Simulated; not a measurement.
**SnAs: band structure with PBEsol**

Crystal: SnAs.

```xyz
2
Lattice="0.0000 2.8405 2.8405 2.8405 0.0000 2.8405 2.8405 2.8405 0.0000" Properties=species:S:1:pos:R:3 pbc="T T T"
Sn    0.0000    0.0000    0.0000
As    2.8405    2.8405    2.8405
```

```json
{
  "Program": "unnamed code",
  "Task": "band structure",
  "Functional": "PBEsol",
  "Potentials or basis": "all-electron LAPW, non-relativistic",
  "Cutoff": "227 eV (chosen from the basis error)",
  "Basis error allowed": "0.001 eV/atom",
  "k mesh": "8 × 8 × 8",
  "Occupations": "fermi-dirac, width 0.05 eV",
  "Spin": "no spin polarisation"
}
```

```json
{"Pressure": "1.6 GPa", "Band gap along the path": "none (metal or under the smearing width)"}
```

Levels at the corners of the path, in eV from the Fermi level:
```
point  band 21  band 22  band 23  band 24  band 25  band 26
    Γ    -1.30    -1.30    -1.30     5.47     5.47     5.47
    X    -4.79    -3.59    -3.59     2.24     7.63     7.63
    W    -5.19    -5.19     1.03     2.14     5.65     5.65
    K    -5.68    -2.95    -1.72     4.26     4.97     6.26
    Γ    -1.30    -1.30    -1.30     5.47     5.47     5.47
    L    -0.88    -0.88     0.85     1.17     1.17     2.97
    U    -5.68    -2.95    -1.72     4.26     4.97     6.26
    W    -5.19    -5.19     1.03     2.14     5.65     5.65
```

Run time: 12 s on 1 thread of Arm Neoverse V2, on a shared host, peak memory 0.28 GiB.

Caveat: relativity is left out, which matters for the heavier elements; spin-orbit coupling is left out, which moves the levels of the heavy elements.
